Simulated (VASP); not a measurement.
# ZnSe: how does this run end? (equation of state)

ZnSe, F-43m (no. 216), 2 atoms in the cell. PBE; PAW potentials Se, Zn (PBE set).

INCAR:
```
GGA = PE
ISMEAR = 0
SIGMA = 0.03
LWAVE = F
LCHARG = F
ISIF = 2
NSW = 0
PREC = Low
LASPH = T
LREAL = F
ALGO = Normal
EDIFF = 1E-6
NELM = 74
GGA_COMPAT = F
ENCUT = 160
EFERMI = MIDGAP
```

KPOINTS:
```
Automatic mesh
0
Gamma
  7 7 7
  0 0 0
```

POSCAR.step1:
```
ZnSe
1.0
    0.0000000000      2.7561222157      2.7561222157
    2.7561222157      0.0000000000      2.7561222157
    2.7561222157      2.7561222157      0.0000000000
Se Zn
1 1
Direct
    0.7500000000      0.7500000000      0.7500000000
    0.0000000000      0.0000000000      0.0000000000
```

POSCAR.step2:
```
ZnSe
1.0
    0.0000000000      2.7955007105      2.7955007105
    2.7955007105      0.0000000000      2.7955007105
    2.7955007105      2.7955007105      0.0000000000
Se Zn
1 1
Direct
    0.7500000000      0.7500000000      0.7500000000
    0.0000000000      0.0000000000      0.0000000000
```

POSCAR.step3:
```
ZnSe
1.0
    0.0000000000      2.8338000000      2.8338000000
    2.8338000000      0.0000000000      2.8338000000
    2.8338000000      2.8338000000      0.0000000000
Se Zn
1 1
Direct
    0.7500000000      0.7500000000      0.7500000000
    0.0000000000      0.0000000000      0.0000000000
```

POSCAR.step4:
```
ZnSe
1.0
    0.0000000000      2.8710911185      2.8710911185
    2.8710911185      0.0000000000      2.8710911185
    2.8710911185      2.8710911185      0.0000000000
Se Zn
1 1
Direct
    0.7500000000      0.7500000000      0.7500000000
    0.0000000000      0.0000000000      0.0000000000
```

POSCAR.step5:
```
ZnSe
1.0
    0.0000000000      2.9074379026      2.9074379026
    2.9074379026      0.0000000000      2.9074379026
    2.9074379026      2.9074379026      0.0000000000
Se Zn
1 1
Direct
    0.7500000000      0.7500000000      0.7500000000
    0.0000000000      0.0000000000      0.0000000000
```

Commands (each step's output is kept before the next begins):
```
cat potpaw_PBE.64/Se/POTCAR potpaw_PBE.64/Zn/POTCAR > POTCAR
cp POSCAR.step1 POSCAR
mpirun -np 1 vasp_std > vasp.out
cp POSCAR.step2 POSCAR
mpirun -np 1 vasp_std > vasp.out
cp POSCAR.step3 POSCAR
mpirun -np 1 vasp_std > vasp.out
cp POSCAR.step4 POSCAR
mpirun -np 1 vasp_std > vasp.out
cp POSCAR.step5 POSCAR
mpirun -np 1 vasp_std > vasp.out
```

## Answer

The run ends normally, but its results are wrong: bulk modulus 143.3 in place of 56.37 GPa; equilibrium volume 23.33 in place of 23.63 Å³/atom.

Cause: cutoff low enough for a jagged curve. At a fixed ENCUT the number of plane waves jumps as the cell grows. At a low cutoff these jumps bend the energy curve.

Changes that mend it:
```
(all steps)
- PREC = Low
- ENCUT = 160
+ PREC = Accurate
+ ENCUT = 360
```

The faulty run was also given a lower NELM, to keep it short.

The working inputs serve as the yardstick here. Their own meshes and cutoffs needn't be converged.

Wall time of the runs with 2 atoms in the input: PBE equation of state (2 runs), 28 to 77 s each; PBE relaxation, 66 min. They ran on one MPI rank of AMD EPYC 7571. Each time covers all that its run computed. The hosts were shared, so the times are rough.
